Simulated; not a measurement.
I need a phonon calculation by finite displacements of NbC, space group P6_3/mmc. Use the Python package of the program (0.2.0). Use: PBEsol, PAW, cutoff 420 eV, 10×10×5 k-points, Fermi-Dirac smearing of 0.05 eV, D4 dispersion.

```cif
data_structure
_symmetry_space_group_name_H-M 'P 1'
_symmetry_Int_Tables_number 1
_cell_length_a 3.1362
_cell_length_b 3.1362
_cell_length_c 5.3662
_cell_angle_alpha 90.000
_cell_angle_beta 90.000
_cell_angle_gamma 120.000
_cell_volume 45.71
loop_
_atom_site_label
_atom_site_type_symbol
_atom_site_fract_x
_atom_site_fract_y
_atom_site_fract_z
_atom_site_occupancy
Nb1 Nb 0.66667 0.33333 0.75000 1
Nb2 Nb 0.33333 0.66667 0.25000 1
C1 C 0.00000 0.00000 0.00000 1
C2 C 0.00000 0.00000 0.50000 1
```

`phonons_nbc.py`:
```python
# -*- coding: utf-8 -*-
'''Harmonic phonons of NbC.'''

from pathlib import Path
import warnings

import dft as az
import numpy as np

warnings.simplefilter('ignore', az.DeckWarning)

structure = (
    az.Lattice.of([3.13617, 0.0, 0.0], [-1.56809, 2.71601, 0.0], [0.0, 0.0, 5.36618])
    .atom('Nb', [2 / 3, 1 / 3, 0.75])
    .atom('Nb', [1 / 3, 2 / 3, 0.25])
    .atom('C', [0.0, 0.0, 0.0])
    .atom('C', [0.0, 0.0, 0.5])
)

# the cell itself: zone-centre modes alone
calc = (
    structure.calculation()
    .functional('PBEsol', dispersion='D4')
    .occupations(az.OccupationsMethod.FERMI_DIRAC, width=0.05)
    .basis(420)
    .kpoints(10, 10, 5)
    .phonons('fd', supercell=1, amplitude=0.03)
)
res = calc.run(runs_dir='out')
folder = Path(res.output_folder) / 'results'
ph = res.phonons

for mode, w in enumerate(ph.gamma_omega_inv_cm, start=1):
    print(f'Gamma mode {mode:2d}: {w:8.1f} 1/cm  {w / 33.35641:7.3f} THz')
print(f'{ph.n_members} displaced supercells, sum-rule residual {ph.asr_residual_pre_ev_ang2:.1e} eV/A^2')
optical = np.sort(ph.gamma_omega_inv_cm)
print('imaginary modes at Gamma:', int((optical < -10).sum()), '- highest mode', round(float(optical[-1]), 1), '1/cm')
```

```console
$ python phonons_nbc.py
RunWarning: the harmonic batch is taken at displacements of 0.0075 Å and a dr2 threshold of 5.6e-10 eV from here on, in place of the typed 0.03 Å and 1.0e-9 eV, a step that its levels, its solves or its constants may not bear out (scf.occupations.method, Limitations); of what is allowed (1 % of a squared frequency or [...]
Gamma mode  1:      0.0 1/cm    0.000 THz
Gamma mode  2:      0.0 1/cm    0.000 THz
Gamma mode  3:      0.0 1/cm    0.000 THz
Gamma mode  4:    142.5 1/cm    4.271 THz
Gamma mode  5:    142.5 1/cm    4.271 THz
Gamma mode  6:    202.6 1/cm    6.073 THz
Gamma mode  7:    453.4 1/cm   13.591 THz
Gamma mode  8:    504.5 1/cm   15.125 THz
Gamma mode  9:    504.5 1/cm   15.125 THz
Gamma mode 10:    516.0 1/cm   15.470 THz
Gamma mode 11:    516.0 1/cm   15.470 THz
Gamma mode 12:    685.4 1/cm   20.547 THz
3 displaced supercells, sum-rule residual 1.0e-03 eV/A^2
imaginary modes at Gamma: 0 - highest mode 685.4 1/cm
```
(Warnings from the package without file and line, shortened.)

What to keep in mind:
- The cell isn't relaxed first, so the values belong to this volume.
- Dispersion corrections can be off by several per cent in the lattices of metals, and by several GPa in the pressure at a fixed cell.
- The mesh is modest for a metal, so energies can be off by several to tens of meV an atom and pressures by half a GPa or more; differences at equal mesh fare better.
- The structure comes from a database of computed cells and needn't be a stable or known phase.
- The structure is taken as given and the supercell is small; imaginary modes can come from an unrelaxed or unstable start. Phonons of metals also depend on mesh and smearing.
- The script silences the warnings on its input, which a real study should read.
- It ran for 77 s on 1 thread of Arm Neoverse V2 (shared host), peak memory 0.52 GiB.

(A comment or docstring line of the script was reworded after the run, the code is as it ran; lines on the test bed's own set-up are left out of the output.)
